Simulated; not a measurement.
# SnAu5: tests of the settings

The task here is to estimate one member of a computed series from the others.

Computed with an electronic-structure code (DFT PBE, scalar-relativistic, plane waves, PAW for the base; runs at other levels say so in their headings and inputs, unless a step's input says otherwise).

## Starting point

The structure is trigonal, space group R32 (No. 155). Conventional cell: a = 5.092 Å, b = 5.092 Å, c = 14.333 Å, α = 90.00°, β = 90.00°, γ = 120.00°. Sn (site symmetry 32) has 12 Au at 2.94 Å as nearest neighbours. Around Au (site symmetry 3) lie 9 Au at 2.91 to 2.94 Å and 3 Sn at 2.94 Å. Au (site symmetry 2) is surrounded by 10 Au at 2.88 to 2.97 Å and 2 Sn at 2.94 Å.

Coordinates:

```xyz
6
Lattice="2.5460 1.4699 4.7777 -2.5460 1.4699 4.7777 0.0000 -2.9399 4.7777" Properties=species:S:1:pos:R:3 pbc="T T T"
Sn    0.0000    0.0000    0.0000
Au    0.0000    0.0000    9.5931
Au    0.0000    0.0000    4.7399
Au    0.8309   -1.4391    7.1665
Au    0.8309    1.4391    7.1665
Au   -1.6618    0.0000    7.1665
```

Source of the structure: the Crystallography Open Database. It is taken as it stands there.

The first run:

input.yaml reads:

```yaml
crystal:
  lattice:
    - [2.5459997064, 1.4699336158, 4.77767]
    - [-2.5459997064, 1.4699336158, 4.77767]
    - [0.0, -2.9398672317, 4.77767]
  atoms:
    - { symbol: Sn, position: [0.0, 0.0, 0.0] }
    - { symbol: Au, position: [0.6693, 0.6693, 0.6693] }
    - { symbol: Au, position: [0.3307, 0.3307, 0.3307] }
    - { symbol: Au, position: [0.5, 0.17365, 0.82635] }
    - { symbol: Au, position: [0.82635, 0.5, 0.17365] }
    - { symbol: Au, position: [0.17365, 0.82635, 0.5] }
basis:
  ecutwfc: 420
kpoints:
  mp_grid: { grid: [6, 6, 6] }
hamiltonian:
  xc: pbe
scf:
  occupations: { method: gaussian, width: 0.1 }
output:
  forces: true
  stress: true
  eigenvalues: true
```

Command:

```sh
$ dft run input.yaml --threads 1 --pin off --max-ram 2560MiB --backend cpu --events-out ev --progress --plain --runs-dir out
```

Among the steps run: Probe: one point at the start; The base run; Functional: LDA; Functional set to PBEsol; Functional: r2SCAN.

One of the session's tables, all rows but one given; the rest of the session is left out.

It belongs to the step «The sweep of the functional side by side». 

```
functional  largest force (eV/Å)
       PBE                 0.106
       LDA                 0.092
    PBEsol                 0.079
    r2SCAN                     ?
```

Estimate the missing values for r2SCAN.

**Answer.** largest force (eV/Å): 0.107. In the column «largest force (eV/Å)» it is the highest.

Wall times with 6 atoms in the input, where recorded: PBE single point (2 runs), 20 s to 2.7 min each; LDA single point, 2.1 min; PBEsol single point, 3.1 min; r2SCAN single point, 3.9 min; PBE single point with spin-orbit coupling, 30 min. They ran on one thread of Arm Neoverse V1. This isn't a like-for-like benchmark. The hosts were shared, and the program was a development build.
